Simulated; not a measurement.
## Defects on H sites of LiH

Host: LiH (rock salt type, Fm-3m), a computed cell from the Materials Project. Each run holds one defect in a supercell and relaxes the ions at the host's lattice; DFT with the program (plane waves and PAW, scalar-relativistic, PBE). Charged cells have a uniform background.

(1) Which defects push their neighbours away, and which pull them in?

## Answers

(1) 

```
  defect  cell charge  atoms in the cell  neighbours in the host (Å)  after relaxing (Å)  change (%)  gap on the mesh (eV)  absolute moment (μB)
 vacancy            0                 53                6 Li at 2.01                2.06        +2.7                   1.0                   1.0
 vacancy           +1                 53                6 Li at 2.01                2.20        +9.3                   2.7      run without spin
 O for H           -1                 54                6 Li at 2.01                1.87        -6.7                   3.6      run without spin
 F for H            0                 54                6 Li at 2.01                2.01        -0.0                   3.5      run without spin
Cl for H            0                 54                6 Li at 2.01                2.22       +10.4                   3.5      run without spin
 I for H            0                 54                6 Li at 2.01                2.39       +19.2                   3.5      run without spin
```

The neighbours move outwards for vacancy (0), vacancy (+1), Cl for H and I for H. They move inwards for O for H (-1). The widest shell is that of I for H (+19.2 %), the tightest that of O for H (-1) (-6.7 %). For vacancy the cell charge alone (+0 or +1) moves the mean distance from 2.06 to 2.20 Å.

The perfect cells hold 54 atoms, so the defects feel their images. The calculated pressure of the neutral cells reaches 5 GPa. The atoms started on their sites, so minima off the site may be missed. Runs in which the defect rebuilt its surroundings (a neighbour moved by more than 0.75 Å, or the shell split) are left out, so the table shows the tamer cases.

Cost: 6 timed runs behind this (inputs of 53 to 54 atoms) took 24 s to 2.2 min of wall time each (median 57 s), on one thread of various AMD EPYC, Arm Neoverse and Intel Xeon processors. Launch command of the longest: `dft run input.yaml --threads 1 --pin off --max-ram 3072MiB --backend cpu --events-out ev --progress --plain --runs-dir out`. The machines were shared, and the program was a development build.
